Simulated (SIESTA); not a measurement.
HgS under changes of volume

One of the cells (25.047 Å³/atom); the others are scaled copies at fixed shape and fractional positions:

```
Hg S
1.0
     0.00000    2.92585    2.92585
     2.92585    0.00000    2.92585
     2.92585    2.92585    0.00000
Hg S
1 1
Direct
  0.00000 0.00000 0.00000
  0.75000 0.75000 0.75000
```

Measurements of this composition are mostly on another form, of space group No. 152.

- Program: SIESTA 5.4.2
- Functional: RPBE
- Potentials or basis: PseudoDojo 0.4 standard (PBE files)
- Basis: DZP (energy shift 0.003 Ry; two zetas on semicore shells)
- Grid cutoff: 800 Ry
- Energy shift: 0.003 Ry
- k mesh: 8 × 8 × 8
- Occupations: fermi-dirac, width 0.05 eV
- Spin: no spin polarisation

```csv
volume (Å³/atom),energy over the lowest point (meV/atom),pressure (GPa)
23.544,141.81,13.0
24.045,?,?
24.546,73.63,9.0
25.047,48.14,7.3
25.548,27.68,5.8
26.049,11.77,4.4
26.550,0.00,3.1
```

What does the run at 24.045 Å³/atom give?

Energy over the lowest point 104.60 meV/atom; pressure 10.9 GPa.

Worked out: A Birch-Murnaghan fit of order 3 (a polynomial in V^(-2/3)) to the other rows has no minimum within the range. It gives 104.66 meV/atom at 24.045 Å³/atom, against the run's 104.60, and -dE/dV = 10.9 GPa, against 10.9.

Energies are extrapolated to zero smearing.

Caveats: short orbitals over semicore shells can move pressures by several GPa; the potentials were made for another functional, which shifts forces and pressure; the basis of atomic orbitals isn't converged, which shifts pressures, moduli and gaps.

Run times: 7 timed runs behind this (RPBE single point; inputs of 2 atoms) needed 16 to 17 s of wall time each (median 16 s), on one thread of Intel Xeon 6975P-C (Granite Rapids). Launch command of the longest: `siesta HgS.fdf > HgS.out 2>&1`. The hosts were shared, so the times are rough.
